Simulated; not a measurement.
The system is GaAs.

```
As Ga
1.0
    -2.47805    2.63170    1.48483
     2.47805   -2.63170    1.48483
     2.47805    2.63170   -1.48483
As Ga
1 1
Direct
  0.95242 0.95242 0.00000
  0.60206 0.10206 0.50000
```

Measurements of this composition are mostly on another form, of space group No. 216.

- Program: an electronic-structure code
- Task: relaxation of cell and atoms
- Functional: PBEsol0
- Potentials or basis: built-in PAW
- Cutoff: 420 eV (not typed: the program's choice for these potentials)
- k mesh: 5 × 5 × 5
- Occupations: fermi-dirac, width 0.05 eV
- Spin: no spin polarisation

At the start: volume 19.37 Å³/atom.

**Question.** How do energy, volume and symmetry change on relaxing?

**Answer.** It ends after 10 steps and the volume is 17.95 Å³/atom (-7.3 %); space group Immm (No. 71, to 0.05 Å).

Step by step:
```csv
step,energy change (eV),largest force (eV/Å),volume (Å³)
1,0.0000,0.0219,38.73
2,-0.1533,0.0609,35.81
3,-0.1600,0.0834,35.20
4,-0.1759,0.0467,36.14
5,-0.1991,0.1253,35.98
6,-0.2226,0.0642,36.00
7,-0.2276,0.0050,35.88
8,-0.2277,0.0008,35.89
9,-0.2277,0.0002,35.90
10,-0.2264,0.0002,35.90
```

Final structure:
```cif
data_structure
_symmetry_space_group_name_H-M 'P 1'
_symmetry_Int_Tables_number 1
_cell_length_a 3.7623
_cell_length_b 3.7623
_cell_length_c 3.7623
_cell_angle_alpha 107.829
_cell_angle_beta 91.841
_cell_angle_gamma 131.431
_cell_volume 35.90
loop_
_atom_site_label
_atom_site_type_symbol
_atom_site_fract_x
_atom_site_fract_y
_atom_site_fract_z
_atom_site_occupancy
As1 As 0.02713 0.02713 0.00000 1
Ga1 Ga 0.52735 0.02735 0.50000 1
```

Caveat: the k mesh is coarse (spacing up to 0.49 Å⁻¹), so the values aren't converged, least of all with exact exchange; the plane-wave basis is chosen anew once the cell has moved, so the energies of steps on either side of that aren't comparable; the PAW data sets come from PBE, with cores solved anew for the run's functional, which leaves a small shift of forces and pressure.

The PBEsol0 cell relaxation behind this (2 atoms in its input) took 1.8 min of wall time on one NVIDIA H100 GPU, with 2 threads of AMD EPYC 7R13 (Zen 3). The host was shared with other jobs. The program was a development build.
